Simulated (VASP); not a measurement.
A run of VASP 6.6.1 is set up as follows.

Contents of INCAR:

```
PREC     = Accurate       # precision mode
ENCUT    = 520            # plane-wave cutoff, eV
EDIFF    = 1E-7           # SCF threshold, eV
ISMEAR   = 0              # smearing method
SIGMA    = 0.02           # smearing width, eV
LREAL    = False          # projectors in reciprocal space
LASPH    = True           # aspherical terms in the spheres
NELM     = 100            # most SCF steps
ALGO     = Normal         # electronic algorithm
ISIF     = 2              # what is computed and relaxed
LWAVE    = False          # write WAVECAR
LCHARG   = False          # write CHGCAR
GGA      = PE             # functional
NBANDS   = 16             # bands
```

Contents of KPOINTS:

```
regular mesh
0
Gamma
  12 12 6
```

File POSCAR:

```
BP
1.0
    3.1997435210      0.0000000000      0.0000000000
   -1.5998717605      2.7710591747      0.0000000000
    0.0000000000      0.0000000000      5.3056159549
B P
2 2
Direct
    0.6666666667      0.3333333333      0.5003791149
    0.3333333333      0.6666666667      0.0003791149
    0.6666666667      0.3333333333      0.8746208851
    0.3333333333      0.6666666667      0.3746208851
```

Potentials or basis: VASP PAW PBE potentials, release 64 (B, P).

The run is started by

```bash
$ cat potpaw_PBE.64/B/POTCAR potpaw_PBE.64/P/POTCAR > POTCAR
$ mpirun -np 1 vasp_std > vasp.out
```

(1) What does it give for the band gap on the k mesh?

(2) What does it give for the pressure?

## Answers

(1) 1.07 eV, indirect (least direct gap 2.74 eV).

(2) -0.2 GPa.

Time and hardware: the PBE single point behind this (4 atoms in its input) took 18 s (wall time) on one MPI rank of Intel Xeon 6975P-C (Granite Rapids). The host was shared with other jobs, which can slow a run.
